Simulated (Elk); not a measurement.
MgSe in Elk: the effect of functional

Crystal: MgSe.

```
CELL_PARAMETERS angstrom
0.00000 2.72550 2.72550
2.72550 0.00000 2.72550
2.72550 2.72550 0.00000
ATOMIC_POSITIONS crystal
Se 0.50000 0.50000 0.50000
Mg 0.00000 0.00000 0.00000
```

Alike in all runs:

- Program: Elk 11.2.3 (patched build)
- Task: band structure
- Potentials or basis: APW+lo
- rgkmax: 8
- k mesh: 8 × 8 × 8
- Occupations: fermi-dirac, width 0.05 eV
- Spin: no spin polarisation

```tsv
functional	gap on the mesh (eV)
PBEsol	1.78
LDA	?
TB-mBJ	2.89
```

Task: What does the run with functional LDA give?

Result: gap on the mesh 1.66 eV.

Caveats: this is a model potential without an energy functional, so only levels have meaning (some runs).

Time and hardware: 3 timed runs behind this (inputs of 2 atoms) needed 6.3 to 27 s of wall time each, on 4 threads of AMD EPYC 7R13 (Zen 3). The hosts were shared with other jobs.
